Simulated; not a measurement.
# Notes on TiNi

```xyz
4
Lattice="4.6550 0.0000 0.0000 0.0000 4.1159 0.0000 -0.3931 0.0000 2.8769" Properties=species:S:1:pos:R:3 pbc="T T T"
Ni    3.1284    1.0290    0.1070
Ni    1.1335    3.0870    2.7698
Ti    0.8432    1.0290    1.2014
Ti    3.4187    3.0870    1.6755
```

Level: r2SCAN, collinear spin; 500 eV; 4×5×6 Γ-centred mesh; fermi-dirac occupations (width 0.1 eV); the program, fixed geometry.

The state carries no moments; the state need not be the lowest.

Question: Give the Bader charges.

Answer: Bader charges in e: Ti +1.33, Ni -1.33. In the mean Ti gives up most and Ni takes most.

Question: Metal or insulator?

Answer: It is a metal, with about 2.5 states/eV a cell as the mean within 0.25 eV of the Fermi level, mostly Ti d (53 %) and Ni d (29 %).

Question: Is the cell too large or too small?

Answer: The pressure is -4.6 GPa (compression positive), so with the atoms held at these fractions the cell would first shrink. The principal stresses -5.6, -4.7, -3.5 GPa differ, so its shape would change too.

Question: Where is the largest force?

Answer: The largest is on Ti3 (and as large on other atoms): 0.19 eV/Å, components (0.19, 0.00, -0.03). It makes 69° with the line to a nearest neighbour, Ni2 at 2.53 Å.

Question: What do density and ELF say about some of the short contacts?

Answer: Ni–Ti at 2.53 Å: least valence density 0.30 e/Å³ and ELF 0.21 there. Ni–Ni at 2.62 Å: least valence density 0.30 e/Å³ and ELF 0.35 there. Ti–Ti at 2.90 Å: least valence density 0.17 e/Å³ and ELF 0.16 there. Both are smooth PAW fields, read partly inside the augmentation spheres.

Origin: a database entry at a rescaled volume. Caveats: the input typed no starting moments; the k mesh is coarse if the cell is a metal.

Cost: the run behind this (4 atoms in its input) needed 2 min of wall time on one thread of Arm Neoverse N1, with a peak memory of 0.7 GiB. Command: `dft run input.yaml --threads 1 --pin off --max-ram 2560MiB --backend cpu --events-out ev --progress --plain --runs-dir out`. The host was shared, so the time is rough. The program was a development build.
